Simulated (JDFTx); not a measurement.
Input of a JDFTx 1.7.0 (patched build) run:

The input ScF3.in:

```
lattice \
    7.5824315888     0.0000000000     0.0000000000 \
    0.0000000000     7.5824315888     0.0000000000 \
    0.0000000000     0.0000000000     7.5824315888
coords-type Lattice
ion Sc     0.0000000000     0.0000000000     0.0000000000 1
ion F      0.0000000000     0.0000000000     0.5000000000 1
ion F      0.0000000000     0.5000000000     0.0000000000 1
ion F      0.5000000000     0.0000000000     0.0000000000 1

ion-species pseudo/Sc.upf
ion-species pseudo/F.upf
elec-cutoff 42 336
elec-ex-corr gga-PBE
kpoint-folding 7 7 7
elec-smearing Fermi 0.0018374661
elec-n-bands 23
electronic-SCF nIterations 100 energyDiffThreshold 1e-09
electronic-minimize nIterations 30 energyDiffThreshold 1e-7
converge-empty-states yes
forces-output-coords Cartesian

dump-name run.$VAR
dump End Ecomponents EigStats BandEigs Kpoints Forces Stress
```

Potentials or basis: PseudoDojo-SR-PBE-0.5-standard.

The run is started by

```bash
$ jdftx -c 1 -i ScF3.in -o ScF3.out
```

Question: What does it give for the band gap on the k mesh?

Answer: 6.40 eV, indirect (least direct gap 6.90 eV).

Question: Predict the pressure.

Answer: 3.4 GPa.

Question: Estimate the Loewdin charges.

Answer: Sc +1.47; F -0.47 e.

Caveat: an odd mesh through Γ misses points on the zone boundary, where band edges often lie. PBE gaps usually lie below the measured ones, often by a third to a half.

Run time: the PBE single point behind this (4 atoms in its input) took 66 s on one thread of Intel Xeon 6975P-C (Granite Rapids). The host was shared with other jobs.
